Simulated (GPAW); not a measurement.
Crystal: Cr3As.

```xyz
4
Lattice="0.0000 2.8873 2.8873 2.8873 0.0000 2.8873 2.8873 2.8873 0.0000" Properties=species:S:1:pos:R:3 pbc="T T T"
As    0.0000    0.0000    0.0000
Cr    2.8873    2.8873    2.8873
Cr    4.3309    4.3309    4.3309
Cr    1.4436    1.4436    1.4436
```

The cell comes from a database or a generator and needn't be the stable form of this composition.

Program: GPAW 26.7.0. Alike in all runs: task band structure; potentials or basis PAW data sets generated in the run's folder for this functional, pw; spin collinear, ferromagnetic start; cell as given; k mesh 8 × 8 × 8; cutoff (eV) 600; smearing fermi-dirac 0.05 eV.

Problem. Order these runs on this cell by their pressure, lowest first.
A. level PBEsol+U; U Cr d U = 8 eV
B. level PBEsol+U; U Cr d U = 3 eV
C. level PBEsol+U; U Cr d U = 6 eV
D. level PBEsol
E. level PBEsol+U; U Cr d U = 4 eV

Solution. D (-7.6 GPa), B (54.1 GPa), E (66.1 GPa), C (79.6 GPa), A (84.6 GPa).

Caveats: the pressure on the cell as given is tens of GPa (some runs); only a ferromagnetic start was run, and an antiferromagnetic order may lie lower in energy (some runs); the U is typed as a test and isn't derived for this compound (some runs).

Wall times with 4 atoms in the input: PBEsol+U band structure (4 runs), 1.7 to 1.8 min each; PBEsol band structure, 6.5 min. They ran on one thread of AMD EPYC 9R45 (Zen 5). Each time covers all that its run computed. The hosts were shared, so the times are rough.
